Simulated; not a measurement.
# ZrS: a sublattice moved along a line

The calculation used DFT PBEsol, scalar-relativistic, plane waves, PAW. Settings: plane waves to 420 eV, k-mesh 20×20×20 (Γ-centred), Gaussian smearing 0.15 eV. No spin polarisation. Energies are free energies at this smearing, counted from the undisturbed cell; pressure is positive in compression.

Zero of the scan (relaxed at this level; it needn't be the usual structure):

```xyz
2
Lattice="0.0000 2.5831 2.5831 2.5831 0.0000 2.5831 2.5831 2.5831 0.0000" Properties=species:S:1:pos:R:3 pbc="T T T"
Zr    0.0000    0.0000    0.0000
S     2.5831    2.5831    2.5831
```

Every Zr atom is moved by x along the Cartesian unit vector (0.707, -0.707, 0.000); the cell and all other atoms stay fixed. The cell is metallic on the mesh throughout.

| x (Å) | ΔE (meV/cell) | force along x on the moved atoms (eV/Å) | pressure (GPa) |
| --- | --- | --- | --- |
| -0.3000 | 308.5 | ? | ? |
| -0.1500 | 69.0 | 0.96 | 1.5 |
| 0.0000 | 0.0 | 0.00 | 0.0 |
| 0.2250 | 163.1 | -1.57 | 3.5 |

Problem. Give the withheld values.

Solution. force along x on the moved atoms (eV/Å) at x (Å) = -0.3000: 2.32; pressure (GPa) at x (Å) = -0.3000: 6.1.

Time and hardware: 4 of the runs behind this (PBEsol single point; inputs of 2 atoms) took 5.3 to 30 s of wall time each, on one thread of Intel Xeon 6975P-C (Granite Rapids). Launch command: `dft run input.yaml --threads 1 --pin off --max-ram 2560MiB --backend cpu --events-out ev --progress --plain --runs-dir out`. The hosts were shared, and the program was a development build.
